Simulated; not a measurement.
Crystal: LaTe2.

```
La Te
1.0
     4.55600    0.00000    0.00000
     0.00000    4.55600    0.00000
     0.00000    0.00000    9.17600
La Te
2 4
Cartesian
  0.0000 2.2780 6.6526
  2.2780 0.0000 2.5234
  0.0000 2.2780 3.3217
  2.2780 0.0000 5.8543
  2.2780 2.2780 0.0000
  0.0000 0.0000 0.0000
```

Base run:

| Property | Result |
| --- | --- |
| Program | unnamed code |
| Functional | RPBE |
| Potentials or basis | built-in PAW |
| Cutoff | 420 eV (not typed: the program's choice for these potentials) |
| k mesh | 6 × 6 × 3 |
| Occupations | fermi-dirac, width 0.05 eV |
| Spin | no spin polarisation |

Its results: band gap on the k mesh none (metal or under the smearing width); pressure 2.4 GPa; largest force 0.151 eV/Å.

Question: The run is repeated on the same cell with these changes: functional from RPBE to BLYP. What comes out?

Answer: Band gap on the k mesh none (metal or under the smearing width); pressure 4.9 GPa; largest force 0.221 eV/Å.

Caveats: spin-orbit coupling is left out, which moves the levels of the heavy elements; the PAW data sets come from PBE, with cores solved anew for the run's functional, which leaves a small shift of forces and pressure.

Wall times with 6 atoms in the input: RPBE band structure, 22 s; BLYP band structure, 24 s. They ran on 2 threads of Intel Xeon Platinum 8259CL (Skylake/Cascade Lake). The times give a sense of scale, and aren't a controlled comparison. The hosts were shared with other jobs. The program was a development build.
